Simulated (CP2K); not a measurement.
Runs of CP2K 2026.2 on BaO. It takes space group Fm-3m (No. 225, cubic). The conventional cell has a = 5.500 Å, b = 5.500 Å, c = 5.500 Å, α = 90.00°, β = 90.00°, γ = 90.00°. Ba (site symmetry m-3m) is surrounded by 6 O at 2.75 Å. O (site symmetry m-3m) has 6 Ba at 2.75 Å as nearest neighbours. 

```tsv
level	potentials or basis	spin	smearing	EPS_DEFAULT	k points reduced by the point group	NGRIDS	points a segment of the path (NPOINTS)	bands added on the path	gap on the mesh (eV)	pressure (GPa)
r2SCAN	POTENTIAL_UZH Ba GTH-SCAN-q10, O GTH-SCAN-q6; TZVP-MOLOPT-SCAN-GTH basis	off	fermi-dirac 0.0259 eV	1.0E-9	yes	4	8	2	2.31	4.5
PBE	GTH_SOC_POTENTIALS Ba GTH-PBE-q10, O GTH-PBE-q6; TZVP-MOLOPT-PBE-GTH basis	SOC, no magnetisation	fermi-dirac 0.05 eV	1.0E-9	-	5	8	4	-	(a)
LDA	GTH_POTENTIALS Ba GTH-PADE-q10, O GTH-PADE-q6; TZVP-MOLOPT-PBE-GTH basis	off	fermi-dirac 0.0259 eV	1.0E-10	yes	5	10	2	1.79	-1.7
TB-mBJ	POTENTIAL_UZH Ba GTH-PBE-q10, O GTH-PBE-q6; TZVP-MOLOPT-PBE-GTH basis	off	fermi-dirac 0.0259 eV	1.0E-9	yes	4	8	2	2.28	-
PBE	POTENTIAL_UZH Ba GTH-PBE-q10, O GTH-PBE-q6; TZVP-MOLOPT-PBE-GTH basis	off	fermi-dirac 0.05 eV	1.0E-9	yes	5	8	6	(c)	4.5
PBEsol	POTENTIAL_UZH Ba GTH-PBE-q10, O GTH-PBE-q6; TZVP-MOLOPT-PBE-GTH basis	off	fermi-dirac 0.1 eV	1.0E-10	yes	4	8	4	(b)	1.4
```

Alike in all rows: task band structure; cell as given; k mesh 8 × 8 × 8.

**Question.** Fill in the values left out.

**Answer.** (a) 4.3; (b) 1.73; (c) 1.88.

Caveats: the basis of atomic orbitals isn't converged, which shifts pressures, moduli and gaps; spin-orbit coupling is left out, which moves the levels of the heavy elements (some runs); the potentials were made for another functional, which shifts forces and pressure (some runs); this is a model potential without an energy functional, so only levels have meaning (some runs).

A k mesh can miss the band edges, and rows without SOC leave out spin-orbit coupling on Ba.

Wall-clock times with 2 atoms in the input: r2SCAN band structure, 66 s; PBE band structure, 67 s; LDA band structure, 79 s; PBEsol band structure, 94 s; PBE band structure with spin-orbit coupling, 97 s; TB-mBJ band structure, 7.5 min. They ran on 2 threads of Arm Neoverse V1. Launch command: `OMP_NUM_THREADS=2 cp2k.psmp -i bao_bands.inp -o bao_bands.out`. The times give a sense of scale, and aren't a controlled comparison. The hosts were shared with other jobs.
